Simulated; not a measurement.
# BaTiO3 (P4mm): settings compared, part 2 of 2

The steps go on from the part before.

## (4) Band structure, PBE

Input file input.yaml:

```yaml
crystal:
  lattice:
    - [3.9998, 0.0, 0.0]
    - [0.0, 3.9998, 0.0]
    - [0.0, 0.0, 4.018]
  atoms:
    - { symbol: Ba, position: [0.0, 0.0, 0.0] }
    - { symbol: Ti, position: [0.5, 0.5, 0.49] }
    - { symbol: O, position: [0.0, 0.5, 0.517] }
    - { symbol: O, position: [0.5, 0.0, 0.517] }
    - { symbol: O, position: [0.5, 0.5, 0.019] }
hamiltonian:
  xc: pbe
  pseudopotentials: { kind: paw, partial_waves: polarizable }
kpoints:
  mp_grid: { grid: [7, 7, 7] }
  band_path:
    path:
      - [[0.0, 0.0, 0.0], [0.0, 0.5, 0.0], [0.5, 0.5, 0.0], [0.0, 0.0, 0.0], [0.0, 0.0, 0.5], [0.0, 0.5, 0.5], [0.5, 0.5, 0.5], [0.0, 0.0, 0.5]]
      - [[0.0, 0.5, 0.0], [0.0, 0.5, 0.5]]
      - [[0.5, 0.5, 0.0], [0.5, 0.5, 0.5]]
    npoints: 14
scf:
  occupations: { method: fermi_dirac, width: 0.05 }
  n_extra_bands: 12
output:
  forces: true
  stress: true
  eigenvalues: true
  fatbands: false
  write_density: true
  write_potential: true
  elf: true
  volumetric_format: npy
```

Potentials or basis: built-in PAW polarizable.

On the command line:

```
$ dft run input.yaml --threads 2 --pin off --max-ram 5120MiB --backend cpu --events-out ev --progress --plain --runs-dir out
```

It took 15 s on 2 threads of Arm Neoverse V1, shared host; peak memory 0.49 GiB.

The run converged. Its results:

* Free energy: -10159.5778 eV
* Pressure: 2.4 GPa
* Largest force: 0.311 eV/Å
* Band gap on the k mesh: 1.93 eV, indirect (least direct gap 2.09 eV)
* Band gap along the path: 1.84 eV, indirect (least direct gap 2.09 eV)

Forces on the atoms (eV/Å):
```
Ba   0.000  0.000  0.042
Ti   0.000  0.000 -0.149
O    0.000  0.000 -0.102
O    0.000  0.000 -0.102
O    0.000  0.000  0.311
```

Stress tensor (GPa, compression positive):
```
2.13 0.00 0.00
0.00 2.13 0.00
0.00 0.00 3.01
```

Levels at the corners of the path, in eV from the valence-band top:
```tsv
point	band 16	band 17	band 18	band 19	band 20	band 21	band 22	band 23	band 24	band 25
Γ	-1.24	-1.15	-0.27	-0.25	-0.25	1.84	2.05	2.05	4.03	4.12
X	-1.89	-1.81	-1.70	-0.90	-0.80	2.16	3.53	3.57	4.09	5.91
M	-2.66	-1.73	-0.93	-0.93	-0.05	3.59	3.59	3.99	4.75	7.68
Γ	-1.24	-1.15	-0.27	-0.25	-0.25	1.84	2.05	2.05	4.03	4.12
Z	-1.92	-1.90	-1.89	-0.66	-0.66	1.96	3.59	3.59	4.03	6.05
R	-2.62	-1.69	-0.87	-0.85	-0.13	3.56	3.61	3.97	4.87	7.65
A	-2.38	-2.35	-0.08	-0.08	0.00	4.21	4.21	4.21	6.64	6.81
Z	-1.92	-1.90	-1.89	-0.66	-0.66	1.96	3.59	3.59	4.03	6.05
X	-1.89	-1.81	-1.70	-0.90	-0.80	2.16	3.53	3.57	4.09	5.91
R	-2.62	-1.69	-0.87	-0.85	-0.13	3.56	3.61	3.97	4.87	7.65
M	-2.66	-1.73	-0.93	-0.93	-0.05	3.59	3.59	3.99	4.75	7.68
A	-2.38	-2.35	-0.08	-0.08	0.00	4.21	4.21	4.21	6.64	6.81
```

Caveat: the k mesh misses the band edges, so the gap on the mesh is wider than the one along the path; the pressure holds a Pulay correction of +0.5 GPa for the finite cutoff; spin-orbit coupling is left out, which moves the levels of the heavy elements.

## (5) Single point, PBE+D3(BJ), 12.08 Å³/atom (volume scaled by 0.94)

Input file input.yaml:

```yaml
crystal:
  lattice:
    - [3.9181485176, 0.0, 0.0]
    - [0.0, 3.9181485176, 0.0]
    - [0.0, 0.0, 3.9359769848]
  atoms:
    - { symbol: Ba, position: [0.0, 0.0, 0.0] }
    - { symbol: Ti, position: [0.5, 0.5, 0.49] }
    - { symbol: O, position: [0.0, 0.5, 0.517] }
    - { symbol: O, position: [0.5, 0.0, 0.517] }
    - { symbol: O, position: [0.5, 0.5, 0.019] }
hamiltonian:
  xc: pbe
  pseudopotentials: { kind: paw }
  dispersion: d3bj
kpoints:
  mp_grid: { grid: [7, 7, 7] }
scf:
  occupations: { method: fermi_dirac, width: 0.05 }
output:
  forces: true
  stress: true
  eigenvalues: true
```

Potentials or basis: built-in PAW.

On the command line:

```
$ dft run input.yaml --threads 2 --pin off --max-ram 5120MiB --backend cpu --events-out ev --progress --plain --runs-dir out
```

Wall time 3.4 s (2 threads of Arm Neoverse V1, shared host); peak memory 0.39 GiB.

The run converged. Its results:

* Free energy: -10160.7889 eV
* Pressure: 10.8 GPa
* Largest force: 0.155 eV/Å
* Band gap on the k mesh: 2.07 eV, indirect (least direct gap 2.16 eV)

Caveat: odd divisions of the mesh miss points on the zone boundary, where band edges often lie, so the gap on the mesh can be too wide; the pressure holds a Pulay correction of +0.6 GPa for the finite cutoff; spin-orbit coupling is left out, which moves the levels of the heavy elements.

## (6) Single point, PBE+D3(BJ), 12.34 Å³/atom (volume scaled by 0.96)

Edit input.yaml of step 5 so:

```diff
@@ -2,5 +2,5 @@
   lattice:
-    - [3.9181485176, 0.0, 0.0]
-    - [0.0, 3.9181485176, 0.0]
-    - [0.0, 0.0, 3.9359769848]
+    - [3.945742022, 0.0, 0.0]
+    - [0.0, 3.945742022, 0.0]
+    - [0.0, 0.0, 3.9636960459]
   atoms:
@@ -23 +23,5 @@
   eigenvalues: true
+  write_density: true
+  write_potential: true
+  elf: true
+  volumetric_format: npy
```

Potentials or basis: built-in PAW.

On the command line:

```
$ dft run input.yaml --threads 2 --pin off --max-ram 5120MiB --backend cpu --events-out ev --progress --plain --runs-dir out
```

It took 5 s on 2 threads of Arm Neoverse V1, shared host; peak memory 0.4 GiB.

Results (log left out):

```yaml
Free_energy: -10160.8576 eV
Pressure: 6.4 GPa
Largest_force: 0.087 eV/Å
Band_gap_on_the_k_mesh: 2.02 eV, indirect (least direct gap 2.14 eV)
```

Caveat: odd divisions of the mesh miss points on the zone boundary, where band edges often lie, so the gap on the mesh can be too wide; the pressure holds a Pulay correction of +0.6 GPa for the finite cutoff; spin-orbit coupling is left out, which moves the levels of the heavy elements.

## (7) Single point, PBE+D3(BJ), 12.60 Å³/atom (volume scaled by 0.98)

Edit input.yaml of step 6 so:

```diff
@@ -2,5 +2,5 @@
   lattice:
-    - [3.945742022, 0.0, 0.0]
-    - [0.0, 3.945742022, 0.0]
-    - [0.0, 0.0, 3.9636960459]
+    - [3.9729548958, 0.0, 0.0]
+    - [0.0, 3.9729548958, 0.0]
+    - [0.0, 0.0, 3.9910327445]
   atoms:
```

On the command line:

```
$ dft run input.yaml --threads 2 --pin off --max-ram 5120MiB --backend cpu --events-out ev --progress --plain --runs-dir out
```

Run time: 5 s. Hardware: 2 threads of Arm Neoverse V1, shared host; peak memory 0.4 GiB.

Results (log left out):

```yaml
Free_energy: -10160.8932 eV
Pressure: 2.5 GPa
Largest_force: 0.184 eV/Å
Band_gap_on_the_k_mesh: 1.98 eV, indirect (least direct gap 2.11 eV)
```

Caveat: odd divisions of the mesh miss points on the zone boundary, where band edges often lie, so the gap on the mesh can be too wide; the pressure holds a Pulay correction of +0.6 GPa for the finite cutoff; spin-orbit coupling is left out, which moves the levels of the heavy elements.

## (8) Single point, PBE+D3(BJ), 12.86 Å³/atom

Edit input.yaml of step 7 so:

```diff
@@ -2,5 +2,5 @@
   lattice:
-    - [3.9729548958, 0.0, 0.0]
-    - [0.0, 3.9729548958, 0.0]
-    - [0.0, 0.0, 3.9910327445]
+    - [3.9998, 0.0, 0.0]
+    - [0.0, 3.9998, 0.0]
+    - [0.0, 0.0, 4.018]
   atoms:
@@ -23,5 +23 @@
   eigenvalues: true
-  write_density: true
-  write_potential: true
-  elf: true
-  volumetric_format: npy
```

On the command line:

```
$ dft run input.yaml --threads 2 --pin off --max-ram 5120MiB --backend cpu --events-out ev --progress --plain --runs-dir out
```

It took 3.7 s on 2 threads of Arm Neoverse V1, shared host; peak memory 0.39 GiB.

The run converged. Its results:

* Free energy: -10160.8995 eV
* Pressure: -0.9 GPa
* Largest force: 0.311 eV/Å
* Band gap on the k mesh: 1.93 eV, indirect (least direct gap 2.09 eV)

Caveat: odd divisions of the mesh miss points on the zone boundary, where band edges often lie, so the gap on the mesh can be too wide; the pressure holds a Pulay correction of +0.5 GPa for the finite cutoff; spin-orbit coupling is left out, which moves the levels of the heavy elements.

## (9) Single point, PBE+D3(BJ), 13.11 Å³/atom (volume scaled by 1.02)

Edit input.yaml of step 8 so:

```diff
@@ -2,5 +2,5 @@
   lattice:
-    - [3.9998, 0.0, 0.0]
-    - [0.0, 3.9998, 0.0]
-    - [0.0, 0.0, 4.018]
+    - [4.0262895137, 0.0, 0.0]
+    - [0.0, 4.0262895137, 0.0]
+    - [0.0, 0.0, 4.044610047]
   atoms:
@@ -23 +23,5 @@
   eigenvalues: true
+  write_density: true
+  write_potential: true
+  elf: true
+  volumetric_format: npy
```

Potentials or basis: built-in PAW.

On the command line:

```
$ dft run input.yaml --threads 2 --pin off --max-ram 5120MiB --backend cpu --events-out ev --progress --plain --runs-dir out
```

Wall time 4.8 s (2 threads of Arm Neoverse V1, shared host); peak memory 0.35 GiB.

It converged, with:

| Item | Value |
| --- | --- |
| Free energy | -10160.8792 eV |
| Pressure | -4.1 GPa |
| Largest force | 0.430 eV/Å |
| Band gap on the k mesh | 1.88 eV, indirect (least direct gap 2.06 eV) |

Caveat: odd divisions of the mesh miss points on the zone boundary, where band edges often lie, so the gap on the mesh can be too wide; the pressure holds a Pulay correction of +0.5 GPa for the finite cutoff; spin-orbit coupling is left out, which moves the levels of the heavy elements.

## (10) Single point, PBE+D3(BJ), 13.37 Å³/atom (volume scaled by 1.04)

Edit input.yaml of step 9 so:

```diff
@@ -2,5 +2,5 @@
   lattice:
-    - [4.0262895137, 0.0, 0.0]
-    - [0.0, 4.0262895137, 0.0]
-    - [0.0, 0.0, 4.044610047]
+    - [4.0524349834, 0.0, 0.0]
+    - [0.0, 4.0524349834, 0.0]
+    - [0.0, 0.0, 4.0708744845]
   atoms:
```

On the command line:

```
$ dft run input.yaml --threads 2 --pin off --max-ram 5120MiB --backend cpu --events-out ev --progress --plain --runs-dir out
```

Wall time 4.8 s (2 threads of Arm Neoverse V1, shared host); peak memory 0.35 GiB.

It converged, with:

```
Free energy            : -10160.8351 eV
Pressure               : -6.9 GPa
Largest force          : 0.541 eV/Å
Band gap on the k mesh : 1.84 eV, indirect (least direct gap 2.03 eV)
```

Caveat: odd divisions of the mesh miss points on the zone boundary, where band edges often lie, so the gap on the mesh can be too wide; the pressure holds a Pulay correction of +0.5 GPa for the finite cutoff; spin-orbit coupling is left out, which moves the levels of the heavy elements.

## (11) Single point, PBE+D3(BJ), 13.63 Å³/atom (volume scaled by 1.06)

Edit input.yaml of step 10 so:

```diff
@@ -2,5 +2,5 @@
   lattice:
-    - [4.0524349834, 0.0, 0.0]
-    - [0.0, 4.0524349834, 0.0]
-    - [0.0, 0.0, 4.0708744845]
+    - [4.0782473671, 0.0, 0.0]
+    - [0.0, 4.0782473671, 0.0]
+    - [0.0, 0.0, 4.0968043205]
   atoms:
```

On the command line:

```
$ dft run input.yaml --threads 2 --pin off --max-ram 5120MiB --backend cpu --events-out ev --progress --plain --runs-dir out
```

Run time: 4.9 s. Hardware: 2 threads of Arm Neoverse V1, shared host; peak memory 0.36 GiB.

The run converged. Its results:

```
Free energy            : -10160.7698 eV
Pressure               : -9.4 GPa
Largest force          : 0.645 eV/Å
Band gap on the k mesh : 1.80 eV, indirect (least direct gap 2.00 eV)
```

Caveat: odd divisions of the mesh miss points on the zone boundary, where band edges often lie, so the gap on the mesh can be too wide; the pressure holds a Pulay correction of +0.5 GPa for the finite cutoff; spin-orbit coupling is left out, which moves the levels of the heavy elements.

## (12) Equation of state, PBE+D3(BJ)

Potentials or basis: built-in PAW.

No new run: the results of the series are fitted here.

What came out:

| Property | Result |
| --- | --- |
| Equilibrium volume | 12.78 Å³/atom |
| Bulk modulus at fixed shape and positions | 169 GPa |
| Pressure derivative of the bulk modulus | 4.4 |

Energy against volume, from the lowest point:
```csv
volume (Å³/atom),energy (meV/atom)
12.085,22.12
12.342,8.37
12.599,1.26
12.856,0.00
13.113,4.07
13.371,12.89
13.628,25.94
```

Caveat: the cell was scaled at fixed shape and fractional positions, which overstates the stiffness of a crystal with free parameters, most of all of layers and chains.

## (13) Summary

| task | level | potentials or basis | spin | points for each segment of the path | gap on the mesh (eV) | pressure (GPa) | largest force (eV/Å) |
| --- | --- | --- | --- | --- | --- | --- | --- |
| band structure | PBE | built-in PAW | SOC, no magnetisation | 14 | 1.93 | 2.4 | 0.31 |
| band structure | revPBE | built-in PAW | off | 14 | 1.96 | 5.5 | 0.30 |
| band structure | PBE | built-in PAW polarizable | off | 14 | 1.93 | 2.4 | 0.31 |
| equation of state | PBE+D3(BJ) | built-in PAW | off | - | - | - | - |

Alike in all rows: cell as given; k mesh 7 × 7 × 7; cutoff (eV) 420; smearing fermi-dirac 0.05 eV.

Caveats: the k mesh misses the band edges, so the gap on the mesh is wider than the one along the path (some runs); spin-orbit coupling is left out, which moves the levels of the heavy elements (some runs); the PAW data sets come from PBE, with cores solved anew for the run's functional, which leaves a small shift of forces and pressure (some runs); the cell was scaled at fixed shape and fractional positions, which overstates the stiffness of a crystal with free parameters, most of all of layers and chains (some runs).

Total energies depend on the potentials used, so only differences within one code and one set of settings carry meaning.
